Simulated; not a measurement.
## AlP: from supercell energies to defect levels (B interstitial)

The calculation used an electronic-structure code, DFT PBE, scalar-relativistic, plane waves, PAW. (420 eV cutoff, 3×3×3 k-mesh, Gaussian smearing of 0.01 eV, collinear spin in charge 0, +2 alone)

Host crystal, relaxed:

```yaml
crystal:
  lattice:
    - [3.88762, 0.00000, 0.00000]
    - [-1.94381, 3.36678, 0.00000]
    - [0.00000, 0.00000, 6.38084]
  atoms:
    - { symbol: Al, position: [0.33333, 0.66667, 0.00005] }
    - { symbol: Al, position: [0.66667, 0.33333, 0.50005] }
    - { symbol: P, position: [0.33333, 0.66667, 0.37495] }
    - { symbol: P, position: [0.66667, 0.33333, 0.87495] }
```

The B interstitial was set at (0.000, 0.000, 0.179) of the host cell, in a supercell of 16 sites (334 Å³), relaxed at fixed cell in each charge q. In charges +2, +1, 0 some atom moved by up to 1.1 Å, so the relaxed defect can differ in kind from the start: near the site, 3 Al at 2.52 Å, 3 P at 2.57 Å, 3 P at 2.96 Å became 3 P at 2.04 Å, 3 Al at 2.58 Å (charge +2); 3 P at 2.18 Å, 3 Al at 2.68 Å (charge +1); 3 P at 2.22 Å, 3 Al at 2.62 Å (charge 0). The host's Kohn–Sham gap is 1.96 eV and its static dielectric constant 10.5 (mean). For each charge: the supercell's free energy over the neutral one with q electrons exchanged at the valence band top, F(q) − F(0) + qE_v; the image-charge term; and the term that aligns the potential far from the defect with the host's.

```
 q F(q) − F(0) + qE_v (eV) image charge (eV) alignment (eV)
+2                   -2.718              1.125           0.279
+1                   -1.616              0.281           0.243
 0                    0.000              0.000           0.000
```

Task: Add the terms and find the levels between neighbouring charges, ε(q/q′) = [A(q′) − A(q)]/(q − q′), with and without the two corrections.

Result: A(q): -1.314 eV for +2, -1.093 eV for +1, 0.000 eV for 0.
```
  level corrected (eV over E_v) uncorrected (eV)
(+2/+1)                     0.22              1.10
 (+1/0)                     1.09              1.62
```

As a check, a point charge in a simple cubic cell of this volume has q²αe²/(2εL) = 0.281 q² eV (e² = 14.40 eV Å, α = 2.837, L = 6.94 Å); the shape of the real cell and the anisotropy of ε can change it somewhat. The term grows as q², so it pushes donor levels down and acceptor levels up. The program doubts the alignment for q = +2, +1, so levels beside it are uncertain by about that term.

Task: Which of these charges is lowest with the Fermi level at the valence band top, at mid-gap and at the conduction band bottom?

Result: The line A(q) + qE_F that lies lowest gives the charge: +2 at E_F = 0.00 eV, +1 at E_F = 0.98 eV, 0 at E_F = 1.96 eV. In charge +2, 0 the cell has partly filled levels, from a carrier spread over the host's bands, a defect level that the small cell broadens into a band, or a degenerate defect level that the symmetric start can't split, so the levels beside it are doubtful. Charges beyond those computed could lie lower near the band edges.

Task: The neutral defect forms at 4.26 eV with atoms taken from and returned to the elements. What are the formation energies at those three Fermi levels, and what share of sites would hold the defect at 1200 K with E_F at mid-gap, if the host still stood at that temperature?

Result: E_f = E_f(0) + A(q) + qE_F = 2.95, 4.15, 4.26 eV. In the dilute limit the share is exp(−E_f/k_BT) = exp(−4.149/0.1034) = 3.8×10⁻¹⁸, leaving out degeneracy and vibrational entropy. This is the B-rich limit; a poorer supply of B, or a competing compound of it, raises E_f. The small cell and the narrow Kohn–Sham gap leave errors of tenths of an eV or more, which change the share by orders of magnitude.

This wurtzite form isn't the usual stable structure of the compound.

Run times: 7 of the runs behind this needed 0.82 to 68 s of wall time each (median 5.6 s), on 1 to 8 threads of Arm Neoverse V1 (where recorded). Of these: PBE single point (16 atoms), 3.9 s on 4 threads; PBE relaxation (3 runs, 17 atoms), 24 to 68 s each on 4 threads. Launch command of the longest: `dft run input.yaml --threads 4 --pin off --max-ram 8192MiB --backend cpu --events-out ev --progress --plain --runs-dir out`. Each time covers all that its run computed. Some machines were shared, and the program was a development build.
